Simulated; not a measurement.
# Zr2Cu (I4/mmm): equation of state with a fit, by script

Where is the equilibrium volume of Zr2Cu (I4/mmm), and how stiff is it? The task is an equation of state with a fit, for Zr2Cu (I4/mmm).

Computed with an electronic-structure code through its Python package. Level of theory: DFT PBEsol, plane waves, PAW.

### Step 1. The structure

Symmetry: I4/mmm, No. 139, tetragonal system. Conventional cell: a = 3.220 Å, b = 3.220 Å, c = 11.183 Å, α = 90.00°, β = 90.00°, γ = 90.00°. Zr (site symmetry 4mm) is surrounded by 4 Cu at 2.90 Å and 8 Zr at 3.04 to 3.22 Å. Around Cu (site symmetry 4/mmm) lie 8 Zr at 2.90 Å and 4 Cu at 3.22 Å.

No structure file is read: the coordinates are typed or built in the script.

### Step 2. The script

The input, eos_zr2cu.py:

```python
"""Bulk modulus of Zr2Cu from an E(V) curve."""

import logging
import sys

import dft as az
import numpy as np
from scipy.optimize import curve_fit

logging.basicConfig(stream=sys.stdout, format="%(name)s: %(message)s")
log = logging.getLogger("zr2cu")
log.setLevel(logging.INFO)

vectors0 = np.array([
    [-1.6102, 1.6102, 5.5916],
    [1.6102, -1.6102, 5.5916],
    [1.6102, 1.6102, -5.5916],
])
sites = [
    ("Zr", [0.34, 0.34, 0.0]),
    ("Zr", [0.66, 0.66, 0.0]),
    ("Cu", [0.0, 0.0, 0.0]),
]


def on_lattice(cell):
    crystal = az.Crystal(lattice=az.Lattice.of(cell))
    for symbol, position in sites:
        crystal = crystal.atom(symbol, position)
    return crystal

def vinet(v, e0, v0, b0, b1):
    eta = (v / v0) ** (1 / 3)
    return e0 + 2 * b0 * v0 / (b1 - 1) ** 2 * (2 - (5 + 3 * b1 * (eta - 1) - 3 * eta) * np.exp(-1.5 * (b1 - 1) * (eta - 1)))

# scale the volume, keep shape and fractions
volumes, energies, pressures = [], [], []
for scale in np.linspace(0.9, 1.1, 9):
    cell = vectors0 * scale ** (1 / 3)
    setup = (
        on_lattice(cell).calculation()
        .basis(470)
        .functional(az.Functional.PBESOL)
        .pseudopotentials("paw")
        .occupations(az.OccupationsMethod.FERMI_DIRAC, width=0.1)
        .kpoints(15, 15, 15)
        .stress()
    )
    summary = setup.run(threads=1).report
    volumes.append(abs(np.linalg.det(cell)) / len(sites))
    energies.append(summary["free_energy_ev"] / len(sites))
    pressures.append(np.trace(summary["stress_gpa"]) / 3)
    log.info(f"V = {volumes[-1]:8.4f} A^3/atom  F = {energies[-1]:.5f} eV/atom  P = {pressures[-1]:8.3f} GPa")

guess = (min(energies), volumes[int(np.argmin(energies))], 0.5, 4.5)
(e0, v0, b0, b1), _ = curve_fit(vinet, np.array(volumes), np.array(energies), p0=guess, maxfev=20000)
log.info(f"Vinet fit: V0 = {v0:.4f} A^3/atom, B0 = {160.21766 * b0:.1f} GPa, B1 = {b1:.2f}")
print("largest residual", round(1000 * float(np.abs(vinet(np.array(volumes), e0, v0, b0, b1) - energies).max()), 3), "meV/atom")
```

### Step 3. The input behind the calls

The package turns the script's settings into the engine's input (first run):

```yaml
crystal:
  lattice:
    - [-1.554631007091985, 1.554631007091985, 5.3986304429608385]
    - [1.554631007091985, -1.554631007091985, 5.3986304429608385]
    - [1.554631007091985, 1.554631007091985, -5.3986304429608385]
  atoms:
    - { symbol: Zr, position: [0.34, 0.34, 0.0] }
    - { symbol: Zr, position: [0.66, 0.66, 0.0] }
    - { symbol: Cu, position: [0.0, 0.0, 0.0] }
basis:
  ecutwfc: 470.0
kpoints:
  mp_grid:
    grid: [15, 15, 15]
hamiltonian:
  xc: pbesol
  pseudopotentials:
    kind: paw
scf:
  occupations:
    method: fermi_dirac
    width: 0.1
output:
  stress: true
```

### Step 4. Launch

On the command line:

```
$ python eos_zr2cu.py
```

The program printed:

```text
zr2cu: V =  17.3971 A^3/atom  F = -4948.75586 eV/atom  P =   10.852 GPa
zr2cu: V =  17.8804 A^3/atom  F = -4948.78239 eV/atom  P =    6.818 GPa
zr2cu: V =  18.3636 A^3/atom  F = -4948.79747 eV/atom  P =    3.251 GPa
zr2cu: V =  18.8469 A^3/atom  F = -4948.80242 eV/atom  P =    0.096 GPa
zr2cu: V =  19.3301 A^3/atom  F = -4948.79842 eV/atom  P =   -2.694 GPa
zr2cu: V =  19.8134 A^3/atom  F = -4948.78649 eV/atom  P =   -5.161 GPa
zr2cu: V =  20.2966 A^3/atom  F = -4948.76757 eV/atom  P =   -7.342 GPa
zr2cu: V =  20.7799 A^3/atom  F = -4948.74246 eV/atom  P =   -9.268 GPa
zr2cu: V =  21.2631 A^3/atom  F = -4948.71189 eV/atom  P =  -10.966 GPa
zr2cu: Vinet fit: V0 = 18.8626 A^3/atom, B0 = 115.3 GPa, B1 = 3.79
largest residual 0.0 meV/atom
```

Run time: 2.6 min. Hardware: 1 thread of AMD EPYC 7R43 (Zen 3), shared host; peak memory 0.79 GiB.

### Step 5. What changed from run to run

The engine's inputs for some of the other runs:

Run 4, against run 1:

```diff
@@ -3,3 +3,3 @@
-    - [-1.554631007091985, 1.554631007091985, 5.3986304429608385]
-    - [1.554631007091985, -1.554631007091985, 5.3986304429608385]
-    - [1.554631007091985, 1.554631007091985, -5.3986304429608385]
+    - [-1.5966682678062918, 1.5966682678062918, 5.544609543078909]
+    - [1.5966682678062918, -1.5966682678062918, 5.544609543078909]
+    - [1.5966682678062918, 1.5966682678062918, -5.544609543078909]
```

Run 5, against run 1:

```diff
@@ -3,3 +3,3 @@
-    - [-1.554631007091985, 1.554631007091985, 5.3986304429608385]
-    - [1.554631007091985, -1.554631007091985, 5.3986304429608385]
-    - [1.554631007091985, 1.554631007091985, -5.3986304429608385]
+    - [-1.6102, 1.6102, 5.5916]
+    - [1.6102, -1.6102, 5.5916]
+    - [1.6102, 1.6102, -5.5916]
```

Run 8, against run 1:

```diff
@@ -3,3 +3,3 @@
-    - [-1.554631007091985, 1.554631007091985, 5.3986304429608385]
-    - [1.554631007091985, -1.554631007091985, 5.3986304429608385]
-    - [1.554631007091985, 1.554631007091985, -5.3986304429608385]
+    - [-1.6494885696486563, 1.6494885696486563, 5.728033962270168]
+    - [1.6494885696486563, -1.6494885696486563, 5.728033962270168]
+    - [1.6494885696486563, 1.6494885696486563, -5.728033962270168]
```

### Step 6. What each run gave

The 9 runs, in the order started:

```
run  volume (Å³/atom)  energy from run 4 (meV/atom)  pressure (GPa)  SCF cycles  CPU time (s)
  1            17.397                         46.55           10.85           7            17
  2            17.880                         20.03            6.82           7            18
  3            18.364                          4.95            3.25           7            18
  4            18.847                          0.00            0.10           7            17
  5            19.330                          4.00           -2.69           7            16
  6            19.813                         15.93           -5.16           7            17
  7            20.297                         34.85           -7.34           7            17
  8            20.780                         59.96           -9.27           7            17
  9            21.263                         90.53          -10.97           7            17
```

Energies are free energies F = E - TS of the smeared occupations. 

### Step 7. Summary of results

| quantity | value |
| --- | --- |
| runs compared | 9 |
| range of energy | 90.53 meV/atom |
| lowest point, volume (Å³/atom) | 18.847 |
| equilibrium volume (fit) | 18.86 Å³/atom |
| bulk modulus (fit) | 115 GPa |

In words: A third-order Birch-Murnaghan fit through the 9 points (the script's own form differs a little) has its minimum at 18.86 Å³ an atom, 2.4 % below the typed cell, with a bulk modulus of 115 GPa and dB/dP = 3.8. From that minimum the energy rises by 46.6 meV an atom on the compressed side and 90.5 meV on the expanded side. Shape and fractional positions are held along the curve, so the bulk modulus is an upper value where they are free to relax, by a factor of two or more in layered or hydrogen-bonded cells. Pressure is positive in compression.
